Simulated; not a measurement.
**LuPO4, one structure, two calculations**

Cell: a COD entry (listed for 873 K), ions relaxed with PBE at fixed cell.

```
CELL_PARAMETERS angstrom
-3.40660 3.40660 2.99070
3.40660 -3.40660 2.99070
3.40660 3.40660 -2.99070
ATOMIC_POSITIONS crystal
Lu 0.75000 0.25000 0.50000
Lu 0.00000 0.00000 0.00000
P 0.50000 0.50000 0.00000
P 0.25000 0.75000 0.50000
O 0.51435 0.33719 0.17716
O 0.08719 0.41002 0.32284
O 0.16002 0.33719 0.82284
O 0.08719 0.76435 0.67716
O 0.23565 0.91281 0.32284
O 0.66281 0.48565 0.82284
O 0.58998 0.91281 0.67716
O 0.66281 0.83998 0.17716
```

Sites (sets of like atoms) are named by element and the number of their first atom in this list.

First run. The numbers come from a DFT calculation (PBE, plane waves and PAW, scalar-relativistic, 420 eV cutoff, Γ-centred 5×5×5 k-points, Fermi–Dirac smearing 0.02 eV).

```tsv
site	atom	V_zz (10²¹ V/m²)	η
Lu	1	-3.50	0.00
P	3	-0.63	0.00
O	5	9.30	0.21
```

Second run. The same atoms and settings, except that the functional is r2SCAN and the cutoff is 500 eV.

Question: What does the second run give?

Answer: 

```csv
site,atom,V_zz,η,change of V_zz
Lu,1,-2.89,0.00,+0.61
P,3,-0.82,0.00,-0.19
O,5,9.47,0.18,+0.17
```

The largest change of V_zz is on Lu, from -3.50 to -2.89. In per cent, |V_zz| changes by -18 on Lu, +30 on P, +2 on O (all sites that start above 0.5).

Without spin–orbit coupling the gradients at and beside Lu can be off by some per cent, at some sites by more.
For the second run: The largest force is 0.5 eV/Å, so the atoms aren't at the calculated equilibrium and relaxing them would move these values.

Of two timed runs behind this (inputs of 12 atoms), the shorter took 37 s of wall time and the longer 54 s, on one thread of Arm Neoverse V1. Launch command: `dft run input.yaml --threads 1 --pin off --max-ram 2560MiB --backend cpu --events-out ev --progress --plain --runs-dir out`. The hosts were shared, so the times are rough. The program was a development build.
